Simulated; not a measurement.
SnSb (F-43m), clamped-ion strain scan

All numbers below come from an electronic-structure code, DFT PBE, scalar-relativistic, plane waves, PAW. Cutoff 420 eV, Γ-centred 12×12×12 k-points, Gaussian smearing of 0.15 eV. No spin polarisation. Energies are free energies at this smearing, counted from the undisturbed cell; pressure is positive in compression.

The starting cell (as given, not relaxed at this level; it stands at -0.2 GPa, and it needn't be the usual structure):

```xyz
2
Lattice="0.0000 3.4592 3.4592 3.4592 0.0000 3.4592 3.4592 3.4592 0.0000" Properties=species:S:1:pos:R:3 pbc="T T T"
Sn    0.0000    0.0000    0.0000
Sb    5.1888    5.1888    5.1888
```

The cell is strained by ε times the Voigt pattern (0, 0, 1, 0, 0, 0) (xx, yy, zz, yz, xz, xy; engineering shear) with fractional coordinates fixed. The cell is metallic on the mesh throughout.

| ε | ΔE (meV/atom) | stress summed along the pattern (GPa, tension positive) | pressure (GPa) |
| --- | --- | --- | --- |
| -0.0600 | ? | ? | 1.6 |
| -0.0300 | 1.0 | -0.43 | 0.7 |
| 0.0000 | 0.0 | 0.19 | -0.2 |
| 0.0150 | 1.4 | 0.56 | -0.6 |
| 0.0450 | 9.1 | 1.46 | -1.4 |

Give the withheld values.

ΔE (meV/atom) at ε = -0.0600: 6.6; stress summed along the pattern (GPa, tension positive) at ε = -0.0600: -1.01.

Timing: 5 of the runs behind this (PBE single point; inputs of 2 atoms) took 5.2 to 16 s of wall time each (median 11 s), on one thread (processor not recorded). The program was a development build.
